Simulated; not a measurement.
**ZrSe2: the effect of functional**

Crystal: ZrSe2.

```xyz
3
Lattice="3.8725 0.0000 0.0000 -1.9362 3.3537 0.0000 0.0000 0.0000 6.3134" Properties=species:S:1:pos:R:3 pbc="T T T"
Zr    0.0000    0.0000    0.0000
Se    1.9362    1.1179    4.7351
Se    0.0000    2.2358    1.5784
```

The cell isn't the ideal one: volume scaled by 1.06.

Alike in all runs:

| Quantity | Value |
| --- | --- |
| Program | unnamed code |
| Task | single point |
| Potentials or basis | all-electron LAPW, scalar-relativistic |
| Basis error allowed | 0.002 eV/atom |
| k mesh | 8 × 8 × 5 |
| Occupations | fermi-dirac, width 0.05 eV |
| Spin | no spin polarisation |

```csv
functional,cutoff,gap on the mesh (eV),pressure (GPa),largest force (eV/Å)
LDA,205 eV (chosen from the basis error),?,?,?
PBEsol,206 eV (chosen from the basis error),0.42,-5.1,0.50
r2SCAN,206 eV (chosen from the basis error),0.77,-3.1,0.46
```

Q: What does the run with functional LDA give?

A: gap on the mesh 0.39 eV; pressure -6.9 GPa; largest force 0.65 eV/Å.

Caveats: an odd mesh through Γ misses points on the zone boundary, where band edges often lie; this functional lacks dispersion, which binds the layers, so the pressure and a relaxed spacing across them are unreliable (some runs).

Wall-clock times with 3 atoms in the input: LDA single point, 15 s; PBEsol single point, 16 s; r2SCAN single point, 22 s. They ran on 2 threads of Intel Xeon Platinum 8375C (Ice Lake). The times give a sense of scale, and aren't a controlled comparison. The hosts were shared, and the program was a development build.
